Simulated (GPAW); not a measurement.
# GeI2 (P-3m1) in GPAW: convergence with density grid spacing (A)

Aim: find how far density grid spacing (A) must go before the results for GeI2 settle, at LDA. This setting moves, with any that are tied to it; all else stays.

Everything below comes from runs of GPAW 26.7.0. Logs are shortened: lines on timing, memory, paths and dates and some standing lists are left out, and cuts for length are marked. The log counts tension as positive stress, the text compression.

## (1) The structure

Symmetry: P-3m1, No. 164, trigonal system. Conventional cell: a = 4.130 Å, b = 4.130 Å, c = 6.790 Å, α = 90.00°, β = 90.00°, γ = 120.00°. Around I (site symmetry 3m) lie 3 Ge at 2.93 Å. Ge (site symmetry -3m) is surrounded by 6 I at 2.93 Å.

## (2) With density grid spacing (A) 0.24

The input, run.py:

```python
from ase.dft.bandgap import bandgap
from ase.io import read, write
from ase.units import GPa
from gpaw import GPAW, PW

atoms = read('POSCAR')

calc = GPAW(mode=PW(600),
            h=0.24,
            xc='LDA',
            kpts={'size': (6, 6, 3), 'gamma': True},
            occupations={'name': 'fermi-dirac', 'width': 0.05},
            nbands=19,
            convergence={'density': 1e-05, 'energy': 1e-05},
            maxiter=100,
            txt='gpaw.txt')
atoms.calc = calc
energy = atoms.get_potential_energy()
forces = atoms.get_forces()
stress = atoms.get_stress()
calc.write('gs.gpw')
write('result.traj', atoms)
print(f'Energy: {energy:.6f} eV')
print('Forces (eV/A):')
print(forces.round(4))
print('Stress (GPa):', (stress / GPa).round(3))
print('Fermi level:', round(calc.get_fermi_level(), 4), 'eV')
print(f'Gap: {bandgap(calc)[0]:.4f} eV, direct: {bandgap(calc, direct=True)[0]:.4f} eV')
```

The input, POSCAR:

```
GeI2
1.0
    4.1300000000      0.0000000000      0.0000000000
   -2.0650000000      3.5766849176      0.0000000000
    0.0000000000      0.0000000000      6.7900000000
I Ge
2 1
Direct
    0.6666666667      0.3333333333      0.7500000000
    0.3333333333      0.6666666667      0.2500000000
    0.0000000000      0.0000000000      0.0000000000
```

Potentials or basis: the program's PAW data sets (release 1.2.1) made for this functional, pw.

The run is started by

```
$ OMP_NUM_THREADS=1 python run.py
```

Run time: 19 s. Hardware: 1 thread of Arm Neoverse N1, shared host; peak memory 0.17 GiB.

What came out:

```
Free energy            : -10.1657 eV
Pressure               : 0.7 GPa
Largest force          : 0.237 eV/Å
Band gap on the k mesh : 1.85 eV, indirect (least direct gap 2.07 eV)
```

## (3) With density grid spacing (A) 0.2

run.py: that of step 2 with these lines changed.

```diff
@@ -8,3 +8,3 @@
 calc = GPAW(mode=PW(600),
-            h=0.24,
+            h=0.2,
             xc='LDA',
```

POSCAR is that of step 2.

Potentials or basis: the program's PAW data sets (release 1.2.1) made for this functional, pw.

The run is started by

```
$ OMP_NUM_THREADS=1 python run.py
```

Run time: 24 s. Hardware: 1 thread of Arm Neoverse N1, shared host; peak memory 0.17 GiB.

What came out:

* Free energy: -10.1671 eV
* Pressure: 0.7 GPa
* Largest force: 0.237 eV/Å
* Band gap on the k mesh: 1.85 eV, indirect (least direct gap 2.07 eV)

## (4) With density grid spacing (A) 0.17

run.py: that of step 3 with these lines changed.

```diff
@@ -8,3 +8,3 @@
 calc = GPAW(mode=PW(600),
-            h=0.2,
+            h=0.17,
             xc='LDA',
```

POSCAR is that of step 3.

The run is started by

```
$ OMP_NUM_THREADS=1 python run.py
```

Run time: 26 s. Hardware: 1 thread of Arm Neoverse N1, shared host; peak memory 0.18 GiB.

Results:

- Free energy: -10.1673 eV
- Pressure: 0.7 GPa
- Largest force: 0.237 eV/Å
- Band gap on the k mesh: 1.85 eV, indirect (least direct gap 2.07 eV)

## (5) With density grid spacing (A) 0.15

run.py: that of step 4 with these lines changed.

```diff
@@ -8,3 +8,3 @@
 calc = GPAW(mode=PW(600),
-            h=0.17,
+            h=0.15,
             xc='LDA',
```

POSCAR is that of step 4.

The run is started by

```
$ OMP_NUM_THREADS=1 python run.py
```

Run time: 38 s. Hardware: 1 thread of Arm Neoverse N1, shared host; peak memory 0.19 GiB.

It converged, with:

```
Free energy            : -10.1673 eV
Pressure               : 0.7 GPa
Largest force          : 0.237 eV/Å
Band gap on the k mesh : 1.85 eV, indirect (least direct gap 2.07 eV)
```

## (6) With density grid spacing (A) 0.13

run.py: that of step 5 with these lines changed.

```diff
@@ -8,3 +8,3 @@
 calc = GPAW(mode=PW(600),
-            h=0.15,
+            h=0.13,
             xc='LDA',
```

POSCAR is that of step 5.

Potentials or basis: the program's PAW data sets (release 1.2.1) made for this functional, pw.

The run is started by

```
$ OMP_NUM_THREADS=1 python run.py
```

Run time: 42 s. Hardware: 1 thread of Arm Neoverse N1, shared host; peak memory 0.21 GiB.

Results (log left out):

| Item | Value |
| --- | --- |
| Free energy | -10.1673 eV |
| Pressure | 0.7 GPa |
| Largest force | 0.237 eV/Å |
| Band gap on the k mesh | 1.85 eV, indirect (least direct gap 2.07 eV) |

## (7) With density grid spacing (A) 0.11

run.py: that of step 6 with these lines changed.

```diff
@@ -8,3 +8,3 @@
 calc = GPAW(mode=PW(600),
-            h=0.13,
+            h=0.11,
             xc='LDA',
```

POSCAR is that of step 6.

The run is started by

```
$ OMP_NUM_THREADS=1 python run.py
```

Wall time 90 s (1 thread of Arm Neoverse N1, shared host); peak memory 0.26 GiB.

It converged, with:

| Item | Value |
| --- | --- |
| Free energy | -10.1673 eV |
| Pressure | 0.7 GPa |
| Largest force | 0.237 eV/Å |
| Band gap on the k mesh | 1.85 eV, indirect (least direct gap 2.07 eV) |

## (8) With density grid spacing (A) 0.09

run.py: that of step 7 with these lines changed.

```diff
@@ -8,3 +8,3 @@
 calc = GPAW(mode=PW(600),
-            h=0.11,
+            h=0.09,
             xc='LDA',
```

POSCAR is that of step 7.

Potentials or basis: the program's PAW data sets (release 1.2.1) made for this functional, pw.

The run is started by

```
$ OMP_NUM_THREADS=1 python run.py
```

gpaw.txt:

```text
__  _  _
 | _ |_)|_||  |
 |__||  | ||/\| - 26.7.0

Input parameters:
  mode=PW(ecut=600.0),
  convergence={'density': 1e-05, 'energy': 1e-05},
  h=0.09,
  kpts=MonkhorstPack(size=(6, 6, 3), gamma=True),
  maxiter=100,
  nbands=19,
  occupations=Occupations(name='fermi-dirac', width=0.05),
  xc=XC(name='LDA')

Diagonalizing LCAO Hamiltonian
Converting LCAO to pw mode

             I

         I

       Ge

Atoms  # Å, Bohr magnetons
|   | symbol |         x |        y |        z |    initial magnetic moments |
|---|--------|-----------|----------|----------|-----------------------------|
| 0 |      I |  2.065000 | 1.192228 | 5.092500 | ( 0.0000,  0.0000,  0.0000) |
| 1 |      I | -0.000000 | 2.384457 | 1.697500 | ( 0.0000,  0.0000,  0.0000) |
| 2 |     Ge |  0.000000 | 0.000000 | 0.000000 | ( 0.0000,  0.0000,  0.0000) |

Unit cell  # Å
| periodic |         x |        y |        z |  lengths |     angles |
|----------|-----------|----------|----------|----------|------------|
|      yes |  4.130000 | 0.000000 | 0.000000 | 4.130000 |  90.000000 |
|      yes | -2.065000 | 3.576685 | 0.000000 | 4.130000 |  90.000000 |
|      yes |  0.000000 | 0.000000 | 6.790000 | 6.790000 | 120.000000 |

Number of symmetries: 12
Symmetry operations  # r_c * U_cc + t_c -> r_c
|    | kind |            matrix            |
|----|------|------------------------------|
|  0 |  σ   |  1, 1, 0,  0,-1, 0,  0, 0, 1 |
|  1 |  S6  |  1, 1, 0, -1, 0, 0,  0, 0,-1 |
|  2 |  E   |  1, 0, 0,  0, 1, 0,  0, 0, 1 |
|  3 |  C2  |  1, 0, 0, -1,-1, 0,  0, 0,-1 |
|  4 |  C2  |  0, 1, 0,  1, 0, 0,  0, 0,-1 |
|  5 |  C3  |  0, 1, 0, -1,-1, 0,  0, 0, 1 |
|  6 |  S6  |  0,-1, 0,  1, 1, 0,  0, 0,-1 |
|  7 |  σ   |  0,-1, 0, -1, 0, 0,  0, 0, 1 |
|  8 |  σ   | -1, 0, 0,  1, 1, 0,  0, 0, 1 |
|  9 |  i   | -1, 0, 0,  0,-1, 0,  0, 0,-1 |
| 10 |  C3  | -1,-1, 0,  1, 0, 0,  0, 0, 1 |
| 11 |  C2  | -1,-1, 0,  0, 1, 0,  0, 0,-1 |

BZ-sampling:
  Number of BZ points: 108
  Number of IBZ points: 17

  Monkhorst-Pack size: [6, 6, 3]
  Monkhorst-Pack shift: [0.08333333333333333, 0.08333333333333333, 0.0]

K-points  # in reciprocal-cell coordinates
|     |                                coordinates |     weight |
|-----|--------------------------------------------|------------|
|   0 | (  0.00000000,   0.00000000,   0.00000000) | 0.00925926 |
|   1 | (  0.00000000,   0.00000000,   0.33333333) | 0.01851852 |
|   2 | (  0.16666667,   0.00000000,  -0.33333333) | 0.05555556 |
|   3 | (  0.16666667,   0.00000000,   0.00000000) | 0.05555556 |
|   4 | (  0.16666667,   0.00000000,   0.33333333) | 0.05555556 |
|   5 | (  0.33333333,  -0.16666667,   0.00000000) | 0.05555556 |
|   6 | (  0.33333333,  -0.16666667,   0.33333333) | 0.11111111 |
|   7 | (  0.33333333,   0.00000000,  -0.33333333) | 0.05555556 |
|   8 | (  0.33333333,   0.00000000,   0.00000000) | 0.05555556 |
|   9 | (  0.33333333,   0.00000000,   0.33333333) | 0.05555556 |
| ... |                                            |            |
|  16 | (  0.50000000,   0.50000000,   0.33333333) | 0.05555556 |

Plane wave coefficients: 3386
Cutoff: 600.0 eV

Spin-components: 1 (collinear spins)
Bands:           19
Projectors:      15
Spin-degeneracy: 2
Datatype:        complex128

Parallelization:
  kpt:    1
  domain: 1
  band:   1

Density:
  Valence electrons: 18.0
  Components: 1
  Grid points: [48 48 80]
  Charge: 0.0  # |e|

Potential:
  Grid points: [48 48 80]

species:
  I:
    name:    Iodine
    Z:       53.0
    valence: 7
    core:    46
    charge:  0.0  # [|e|]
    compensation charges:
      type: gauss
      rc: 0.37  # [Å]
      lmax: 2
    cutoffs:
      filter: 2.06  # [Å]
      core: 2.90  # [Å]
    projectors
    | kind |    occ | energy [eV] | rcut [Å] |
    |------|--------|-------------|----------|
    |   5s |  2.000 |     -17.626 |    1.164 |
    |   5p |  5.000 |      -7.241 |    1.164 |
    |    s |        |       9.585 |    1.164 |
    |    p |        |      19.970 |    1.164 |
    |    d |        |       0.000 |    1.164 |

    Using partial waves for I as LCAO basis

  Ge:
    name:    Germanium
    Z:       32.0
    valence: 4
    core:    28
    charge:  0.0  # [|e|]
    compensation charges:
      type: gauss
      rc: 0.32  # [Å]
      lmax: 2
    cutoffs:
      filter: 1.77  # [Å]
      core: 3.42  # [Å]
    projectors
    | kind |    occ | energy [eV] | rcut [Å] |
    |------|--------|-------------|----------|
    |   4s |  2.000 |     -11.940 |    1.005 |
    |   4p |  2.000 |      -4.047 |    1.005 |
    |    s |        |      15.272 |    1.005 |
    |    p |        |      23.164 |    1.005 |
    |    d |        |       0.000 |    1.005 |

    Using partial waves for Ge as LCAO basis

Reference energy: -443784.788172  # eV

eigensolver:
  PPCG
  Converge bands: occupied
  niter=2

density mixing:
  MSR1-Mixer
  Pratt-step length: 0.05
  Maximum mixing coefficient: 0.75
  Old densities: 10
  SVD Regularization: 0.005
  Good broyden scale: 1.0
  Trust region scale: 1.0
  Backstep threshold: 4.0
  History deletion threshold: 6.0
  Fourier metric: weight=20.0, sigma=0.015

occupation numbers:
  Fermi-Dirac:
    width: 0.0500  # eV

poisson solver:
  ecut: 4800.0  # eV

xc functional:
  name: None

convergence criteria:
[... 6 lines left out ...]
|iter     | |      energy | eigst |  dens |
|---------|-|-------------|-------|-------|
|iter:   1| |  -10.197435 | -0.77 |       |
|iter:   2| |  -10.193239 | -2.85 | -1.45 |
|iter:   3| |  -10.170671 | -3.54 | -1.48 |
|iter:   4| |  -10.167394 | -4.03 | -1.92 |
|iter:   5| |  -10.167265 | -5.25 | -2.60 |
|iter:   6| |  -10.167262c| -6.02 | -2.94 |
|iter:   7| |  -10.167262c| -7.34 | -3.59 |
|iter:   8| |  -10.167263c| -7.66c| -4.26 |
|iter:   9| |  -10.167263c| -8.46c| -5.20c|

Converged in 9 steps
Energy contributions relative to reference atoms: (reference = -443784.788172)

Energy contributions:
  Kinetic:          19.147899
  Coulomb:         -18.395302
  Zero:             -0.024565
  External:          0.000000
  Xc:              -10.895294
  Entropy:          -0.000000
  Spinorbit:         0.000000
  ----------------------------
  Free energy:     -10.167263
  Extrapolated:    -10.167263

dipole moment: (-6.834377, -11.837489, -22.472360)  # |e|*Ang

Fermi level: 4.668
Eigenvalues  # (at kpt = [0.000, 0.000, 0.000])
| band index |      eig [eV] | occ [0-2] |
|------------|---------------|-----------|
|          0 |        -9.753 |     2.000 |
|          1 |        -8.665 |     2.000 |
|          2 |        -3.444 |     2.000 |
|          3 |         2.349 |     2.000 |
|          4 |         2.349 |     2.000 |
|          5 |         2.417 |     2.000 |
[... 9 lines left out ...]
|         15 |        11.233 |     0.000 |
|         16 |        11.367 |     0.000 |
|        ... |               |           |
|         18 |        12.490 |     0.000 |

Gap: 1.847 eV
Transition (v -> c):
  (s=0, k=4, n=8, [0.17, 0.00, 0.33]) -> (s=0, k=1, n=9, [0.00, 0.00, 0.33])
Direct/indirect transitions are different
Direct gap: 2.073 eV
Transition at: (s=0, k=1, n=8, [0.00, 0.00, 0.33])

Forces  # eV/Ang
|        x |       y |        z |
|----------|---------|----------|
|  0.00000 | 0.00000 | -0.23711 |  # I    0
| -0.00000 | 0.00000 |  0.23711 |  # I    1
|  0.00000 | 0.00000 |  0.00000 |  # Ge   2

Stress tensor  # eV/Ang^3
|         x |         y |         z |
|-----------|-----------|-----------|
| -0.004678 |  0.000000 |  0.000000 |
|  0.000000 | -0.004678 | -0.000000 |
|  0.000000 |  0.000000 | -0.004028 |

# Writing to gs.gpw (mode='')
```

Run time: 2.6 min. Hardware: 1 thread of Arm Neoverse N1, shared host; peak memory 0.36 GiB.

Results:

| Quantity | Value |
| --- | --- |
| Free energy | -10.1673 eV |
| Pressure | 0.7 GPa |
| Largest force | 0.237 eV/Å |
| Band gap on the k mesh | 1.85 eV, indirect (least direct gap 2.07 eV) |

## (9) Summary

| density grid spacing (A) | energy less the tightest run, at zero smearing (meV/atom) | SCF cycles | CPU time (s) | peak memory (GiB) |
| --- | --- | --- | --- | --- |
| 0.24 | 0.51 | 9 | 19 | 0.17 |
| 0.2 | 0.04 | 9 | 24 | 0.17 |
| 0.17 | 0.00 | 9 | 26 | 0.18 |
| 0.15 | 0.00 | 9 | 38 | 0.19 |
| 0.13 | 0.00 | 9 | 42 | 0.21 |
| 0.11 | 0.00 | 9 | 90 | 0.26 |
| 0.09 | 0.00 | 9 | 160 | 0.36 |

Against the tightest run, the energy stays within 1 meV/atom from 0.24 on. The tightest run that finished is the yardstick and may itself not be fully converged.

Caveats: spin-orbit coupling is left out, which moves the levels of the heavy elements; an odd mesh through Γ misses points on the zone boundary, where band edges often lie; the cell's inner coordinates are idealised or old, which leaves forces on the atoms.
